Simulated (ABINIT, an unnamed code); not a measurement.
Given: the input of a run of the unnamed code on HfPbO3. Atoms were shifted at random by some hundredths of an Å from the given cell, which wasn't relaxed again for these runs. The cell comes from a database or a generator and needn't be the stable form of this composition.

File input.yaml:

```yaml
crystal:
  lattice:
    - [4.155481, 0.0, 0.0]
    - [0.0, 4.155481, 0.0]
    - [0.0, 0.0, 4.155481]
  atoms:
    - { symbol: Pb, position: [-0.0103, -0.001281, -0.006836] }
    - { symbol: Hf, position: [0.509782, 0.500982, 0.498121] }
    - { symbol: O, position: [0.504942, 0.502923, -0.004028] }
    - { symbol: O, position: [0.506958, -0.000895, 0.493938] }
    - { symbol: O, position: [-0.00535, 0.508706, 0.500836] }
kpoints:
  mp_grid: { grid: [7, 7, 7] }
scf:
  occupations: { method: fermi_dirac, width: 0.05 }
hamiltonian:
  xc: pbesol
  pseudopotentials: { kind: all_electron, lapw: { basis_error: 0.001 } }
output:
  forces: true
  stress: true
  eigenvalues: true
  populations: true
```

Potentials or basis: all-electron LAPW, scalar-relativistic.

Run with:

```sh
$ dft run input.yaml --threads 4 --pin off --max-ram 12288MiB --backend cpu --events-out ev --progress --plain --runs-dir out
```

Q: What does the same run look like in ABINIT 10.8.3 (patched build)? Potentials or basis there: PseudoDojo NC SR PBEsol v0.4.1 standard, cutoff 1143 eV.

A: As run (cutoffs and basis follow the program's own potentials, and thresholds, step limits or extra output files can differ):

The input run.abi:

```
# Pseudopotentials
pp_dirpath "./"
pseudos "Pb.upf, Hf.upf, O.upf"

# Structure
acell 3*1.0 Angstrom
rprim
     4.1554810000     0.0000000000     0.0000000000
     0.0000000000     4.1554810000     0.0000000000
     0.0000000000     0.0000000000     4.1554810000
ntypat 3
znucl 82 72 8
natom 5
typat 1 2 3 3 3
xcart
    -0.0808830264    -0.0100593356    -0.0536812008
     4.0031758199     3.9340718751     3.9116052403
     3.9651686503     3.9493140065    -0.0316307602
     3.9809997358    -0.0070281853     3.8787573083
    -0.0420120574     3.9947262921     3.9329253778
chkprim 0
chksymtnons 0
tolsym 1.0e-6

# Plane-wave basis
ecut 1142.878222 eV

# k points
kptopt 1
ngkpt 7 7 7
nshiftk 1
shiftk 0.0 0.0 0.0

# Exchange and correlation
ixc -116133

# Bands and occupations
nband 27
occopt 3
tsmear 0.05 eV

# SCF cycle
nstep 100
tolvrs 1.0e-10

# Output
iomode 3
prtwf 0
prtden 0
prteig 0
prtebands 0
enunit 2
```

Potentials or basis: PseudoDojo NC SR PBEsol v0.4.1 standard.

Run with:

```console
$ abinit run.abi > log 2>&1
```

Both were run:

|  | unnamed code | ABINIT |
| --- | --- | --- |
| Pressure | -4.0 GPa | -5.5 GPa |
| Largest force | 0.788 eV/Å | 0.729 eV/Å |

Where the unnamed code's input types no cutoff or centring, it takes its own default and a Γ-centred mesh.

Pressure is positive in compression.

Wall times with 5 atoms in the input: PBEsol single point in the unnamed code, 4.3 min on 4 threads of Arm Neoverse V2. The times give a sense of scale. The hosts were shared, so the times are rough. The unnamed code was a development build.
